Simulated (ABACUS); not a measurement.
Input of an ABACUS 3.10.1 run:

The input INPUT:

```
INPUT_PARAMETERS
suffix              CSO
calculation         scf
basis_type          pw
pseudo_dir          ./
symmetry            1
dft_functional      pbe
ecutwfc             84
pseudo_rcut         10
nspin               1
nbands              12
ks_solver           dav
smearing_method     fd
smearing_sigma      0.00367493
scf_thr             1e-08
scf_nmax            100
mixing_type         broyden
mixing_beta         0.7
cal_force           1
cal_stress          1
out_chg             1
out_pot             2
out_elf             1
```

File STRU:

```
ATOMIC_SPECIES
S 32.0600 S.upf
O 15.9990 O.upf
C 12.0110 C.upf

LATTICE_CONSTANT
1.8897261246

LATTICE_VECTORS
3.2939890256 1.9017854506 2.0235195782
-3.2939890256 1.9017854506 2.0235195782
0.0000000000 -3.8035709013 2.0235195782

ATOMIC_POSITIONS
Direct

S
0.0
1
0.5372140000 0.5418320000 0.5387450000 1 1 1

O
0.0
1
0.9883020000 0.9980340000 0.9978100000 1 1 1

C
0.0
1
0.8036930000 0.8074520000 0.7961930000 1 1 1
```

KPT

```
K_POINTS
0
Gamma
7 7 7 0 0 0
```

Potentials or basis: PseudoDojo NC SR 0.4.1 PBE standard, plane waves.

Run with:

```bash
$ OMP_NUM_THREADS=1 mpirun -np 4 abacus > log
```

(1) What does it give for the largest force?

(2) Estimate the band gap on the k mesh.

(3) Predict the pressure.

## Answers

(1) 1.394 eV/Å.

(2) 4.68 eV, indirect (least direct gap 4.81 eV).

(3) -1.6 GPa.

Caveat: an odd mesh through Γ misses points on the zone boundary, where band edges often lie.

Run time: the PBE single point behind this (3 atoms in its input) took 25 s of wall time on 4 MPI ranks of AMD EPYC 9R45 (Zen 5). The host was shared, so the time is rough.
